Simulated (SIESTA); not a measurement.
# ZrC (Fm-3m) in SIESTA: settings compared, part 3 of 3

SIESTA 5.4.2. Earlier steps stand in the parts before.

### Step 11. Wannier functions, PBE (atoms moved at random, drawn with an rms of 0.05 Å)

ZrC.fdf reads:

```
SystemName                      ZrC
SystemLabel                     ZrC
NumberOfSpecies                 2
NumberOfAtoms                   2
%block ChemicalSpeciesLabel
  1  40 Zr
  2   6 C
%endblock ChemicalSpeciesLabel

LatticeConstant                 1.0 Ang
%block LatticeVectors
     0.0000000000     2.3650000000     2.3650000000
     2.3650000000     0.0000000000     2.3650000000
     2.3650000000     2.3650000000     0.0000000000
%endblock LatticeVectors
AtomicCoordinatesFormat         Fractional
%block AtomicCoordinatesAndAtomicSpecies
     0.4901410000     0.4959120000     0.5064160000  1  Zr
    -0.0109390000    -0.0047220000     0.0215780000  2  C
%endblock AtomicCoordinatesAndAtomicSpecies

%block kgrid.MonkhorstPack
    8   0   0  0.0
    0   8   0  0.0
    0   0   8  0.0
%endblock kgrid.MonkhorstPack
XC.Functional                   GGA
XC.Authors                      PBE
PAO.BasisSize                   SZP
PAO.EnergyShift                 0.003 Ry
Mesh.Cutoff                     800 Ry
OccupationFunction              FD
ElectronicTemperature           0.05 eV
MaxSCFIterations                120
SCF.MustConverge                false
SCF.Mixer.Method                Pulay
SCF.Mixer.Weight                0.25
SCF.Mixer.History               8
SCF.DM.Tolerance                5.0e-05
SCF.H.Tolerance                 1.0e-03 eV
WriteForces                     true
Charge.Mulliken                 end
Siesta2Wannier90.WriteMmn       true
Siesta2Wannier90.WriteAmn       true
Siesta2Wannier90.WriteEig       true
Siesta2Wannier90.NumberOfBands  8
```

ZrC.win reads:

```
num_wann = 8
num_bands = 8
num_iter = 2000
num_cg_steps = 50
precond = true
conv_tol = 1.0e-7
conv_window = 5
num_print_cycles = 50
guiding_centres = true

begin unit_cell_cart
ang
   0.0000000000     2.3650000000     2.3650000000
   2.3650000000     0.0000000000     2.3650000000
   2.3650000000     2.3650000000     0.0000000000
end unit_cell_cart

begin atoms_frac
Zr    0.4901410000     0.4959120000     0.5064160000
C    -0.0109390000    -0.0047220000     0.0215780000
end atoms_frac

begin projections
C:s
C:p
Zr:s
Zr:p
end projections

mp_grid = 6 6 6
begin kpoints
   0.0000000000     0.0000000000     0.0000000000
   0.0000000000     0.0000000000     0.1666666667
   0.0000000000     0.0000000000     0.3333333333
   0.0000000000     0.0000000000     0.5000000000
   0.0000000000     0.0000000000     0.6666666667
   0.0000000000     0.0000000000     0.8333333333
[... 208 lines left out ...]
   0.8333333333     0.8333333333     0.6666666667
   0.8333333333     0.8333333333     0.8333333333
end kpoints
```

Potentials or basis: PseudoDojo 0.4 standard (PBE files), SZP (energy shift 0.003 Ry).

The run is started by

```console
$ wannier90.x -pp ZrC
$ siesta < ZrC.fdf > ZrC.out 2>&1
$ wannier90.x ZrC
```

ZrC.out:

```text
Version         : 5.4.2

                           ***********************
                           *  WELCOME TO SIESTA  *
                           ***********************

 NOTE: Siesta V5 introduces some new defaults for basis-set generation
 NOTE: which might lead to slightly different numerical results.
 NOTE: Please see the manual for full details and compatibility measures.

reinit: Reading from standard input
reinit: Dumping input in INPUT_TMP.96269
************************** Dump of input data file ****************************
SystemName                      ZrC
SystemLabel                     ZrC
NumberOfSpecies                 2
NumberOfAtoms                   2
%block ChemicalSpeciesLabel
  1  40 Zr
  2   6 C
%endblock ChemicalSpeciesLabel
LatticeConstant                 1.0 Ang
%block LatticeVectors
     0.0000000000     2.3650000000     2.3650000000
     2.3650000000     0.0000000000     2.3650000000
     2.3650000000     2.3650000000     0.0000000000
%endblock LatticeVectors
AtomicCoordinatesFormat         Fractional
%block AtomicCoordinatesAndAtomicSpecies
     0.4901410000     0.4959120000     0.5064160000  1  Zr
    -0.0109390000    -0.0047220000     0.0215780000  2  C
%endblock AtomicCoordinatesAndAtomicSpecies
%block kgrid.MonkhorstPack
    8   0   0  0.0
    0   8   0  0.0
    0   0   8  0.0
%endblock kgrid.MonkhorstPack
XC.Functional                   GGA
XC.Authors                      PBE
PAO.BasisSize                   SZP
PAO.EnergyShift                 0.003 Ry
Mesh.Cutoff                     800 Ry
OccupationFunction              FD
ElectronicTemperature           0.05 eV
MaxSCFIterations                120
SCF.MustConverge                false
SCF.Mixer.Method                Pulay
SCF.Mixer.Weight                0.25
SCF.Mixer.History               8
SCF.DM.Tolerance                5.0e-05
SCF.H.Tolerance                 1.0e-03 eV
WriteForces                     true
Charge.Mulliken                 end
Siesta2Wannier90.WriteMmn       true
[... 676 lines left out ...]
              0.012

mulliken: Qtot =       16.000

Mulliken Atomic Populations:
Atom #   charge [q] valence [e]  Species
     1     0.769128   11.230872  Zr
     2    -0.769128    4.769128  C
 Total    -0.000000

siesta2wannier90: Reading the ZrC.nnkp file

read_nnkp: Checking info from the ZrC.nnkp file
read_nnkp: Reading data about real lattice
read_nnkp:      - Real lattice is ok
read_nnkp: Reading data about reciprocal lattice
read_nnkp:      - Reciprocal lattice is ok
read_nnkp: Reading data about k-points
read_nnkp: Reading data about projection centers
read_nnkp: Reading data about k-point neighbours
read_nnkp: Reading data about excluded bands

noccbands: Total number of electrons    16
noccbands: Number of occupied bands     8
number_bands_wannier: Number of bands for wannierization
number_bands_wannier: before excluding bands             =     8    0

Number of bands for wannierization after excluding bands:    8    0
Bands to be wannierized:
    1    2    3    4    5    6    7    8

switch_local_projection: Populating the relevant matrices for
switch_local_projection: the post-processing interface with Wannier 90

compute_pw_matrix: Computing the matrix elements of a plane wave

mmn: Overlap matrices between periodic part of wavefunctions
mmn: written in ZrC.mmn file
Registered Wannier projectors for manifold 1:
    51 trial_orbital: center =    0.075   0.048  -0.070 Bohr
 zaxis  =    0.000   0.000   1.000
 xaxis  =    1.000   0.000   0.000
 yaxis  =    0.000   1.000   0.000
 zovera =    1.890 Bohr**-1
 r      =     1
 mr     =     1
 l      =     0
 rcut   =    3.669 Bohr
 lmax   =     0
 basis? =     F
 orbital=     0
 gindex =     0
    52 trial_orbital: center =    0.075   0.048  -0.070 Bohr
 zaxis  =    0.000   0.000   1.000
 xaxis  =    1.000   0.000   0.000
 yaxis  =    0.000   1.000   0.000
[... 73 lines left out ...]
 gindex =     0
    58 trial_orbital: center =    4.480   4.454   4.407 Bohr
 zaxis  =    0.000   0.000   1.000
 xaxis  =    1.000   0.000   0.000
 yaxis  =    0.000   1.000   0.000
 zovera =    1.890 Bohr**-1
 r      =     1
 mr     =     3
 l      =     1
 rcut   =    3.669 Bohr
 lmax   =     1
 basis? =     F
 orbital=     0
 gindex =     0

amn: Overlap matrices between trial projection functions and wavefunctions
amn: written in ZrC.amn file

eig: Eigenvalues of the Hamiltonian
eig: written in ZrC.eigW file

siesta2wannier90: All the information dumped in the corresponding files
siesta2wannier90: End of the interface between Siesta and Wannier90

Job completed
```

What came out:

| Property | Result |
| --- | --- |
| Free energy | -1542.4703 eV |
| Pressure | -0.1 GPa |
| Largest force | 0.365 eV/Å |
| Band gap on the k mesh | none (metal or under the smearing width) |
| Total Wannier spread | 12.61 Å² over 8 functions |

Forces on the atoms (eV/Å):
```
Zr   0.261  0.253 -0.031
C   -0.261 -0.253  0.032
```

Stress tensor (GPa, compression positive):
```
 0.02 -0.08  0.01
-0.08 -0.02  0.00
 0.01  0.00 -0.33
```

Wannier centres (Å) and spreads (Å²):
```tsv
function	x	y	z	spread
1	0.387	0.376	-0.527	2.865
2	0.358	0.342	0.479	2.745
3	-0.544	0.196	-0.066	2.494
4	0.219	-0.564	-0.068	2.441
5	2.140	2.130	2.232	0.517
6	2.380	2.366	2.669	0.522
7	2.676	2.268	2.213	0.511
8	2.287	2.664	2.213	0.511
```

Caveat: the cell is metallic, so the lowest bands form no isolated group; the basis of atomic orbitals isn't converged, which shifts pressures, moduli and gaps.

### Step 12. The runs side by side

| task | level | potentials or basis | cell | k mesh | wannier functions | bands left out below | projections | wannier mesh | gap on the mesh (eV) | pressure (GPa) |
| --- | --- | --- | --- | --- | --- | --- | --- | --- | --- | --- |
| band structure | LDA | PseudoDojo 0.4 standard (LDA files), DZP (energy shift 0.003 Ry; two zetas on semicore shells) | as given | 10 × 10 × 10 | - | - | - | - | none | -10.3 |
| equation of state | LDA | PseudoDojo 0.4 standard (LDA files), DZP (energy shift 0.003 Ry; two zetas on semicore shells) | as given | 10 × 10 × 10 | - | - | - | - | - | - |
| Wannier functions | PBE | PseudoDojo 0.4 standard (PBE files), SZP (energy shift 0.003 Ry) | atoms moved at random, drawn with an rms of 0.05 Å | 8 × 8 × 8 | 8 | 0 | ["C:s", "C:p", "Zr:s", "Zr:p"] | 6 × 6 × 6 | none | -0.1 |

Alike in all rows: no spin polarisation; smearing fermi-dirac 0.05 eV; grid cutoff 800 Ry; energy shift 0.003 Ry.

Caveats: the basis of atomic orbitals isn't converged, which shifts pressures, moduli and gaps; the cell is metallic, so the lowest bands form no isolated group (some runs).

Absolute energies hang on the potentials; compare differences alone.
